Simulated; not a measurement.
## Substitutions in Cd

Method: DFT r2SCAN, scalar-relativistic, plane waves, PAW. Run with 500 eV cutoff, 18×18×8 k-mesh, Gaussian smearing of 0.10 eV, no spin polarisation.

Starting point, cell and atoms relaxed:

```
Cd
1.0
     2.96178    0.00000    0.00000
    -1.48089    2.56498    0.00000
     0.00000    0.00000    5.79703
Cd
2
Direct
  0.33333 0.66667 0.25000
  0.66667 0.33333 0.75000
```

Each substitution replaces an element on all its sites; cell and atoms are then relaxed within the symmetry of the start. The crystals needn't be the stable forms of their compositions. Lengths are those of the primitive cell. Mesh and smearing follow each crystal's size and gap, and all runs are without spin polarisation.

Energies of formation count from the elements' standard states in the same functional (gases as molecules, bromine and mercury as crystals, carbon as graphite, phosphorus as black phosphorus), at zero temperature and without zero-point motion.

Spin-orbit coupling is left out, which matters for the bands and energies of heavy elements.

Alkali and heavier alkaline-earth metals are so soft that the uneven stress left by the relaxation (up to 0.04 GPa here) can hold the cell's axes a few per cent from the minimum, so a small departure from a more symmetric cell means little.

| formula | V (Å³/atom) | a (Å) | b (Å) | c (Å) | gap (eV) | space group | ΔH_f (eV/atom) |
| --- | --- | --- | --- | --- | --- | --- | --- |
| Cd | 22.02 | 2.962 | 2.962 | 5.797 | metal | P6_3/mmc (194) | -0.001 |

Q: One substitution gave 11.45 Å³/atom, a metal and a formation energy of 0.011 eV/atom. Which?
A. Cd→Cu
B. Cd→Hg
C. Cd→Ca
D. Cd→Zn
E. Cd→Ba
F. Cd→Mg

A: A. Cu.

Run times: 14 of the runs behind this took 7.2 s to 1.9 min of wall time each (median 25 s), on one thread of Arm Neoverse V2 (where recorded). Launch command of the longest: `dft run input.yaml --threads 1 --pin off --max-ram 2560MiB --backend cpu --events-out ev --progress --plain --runs-dir out`. Some hosts were shared, and the program was a development build.
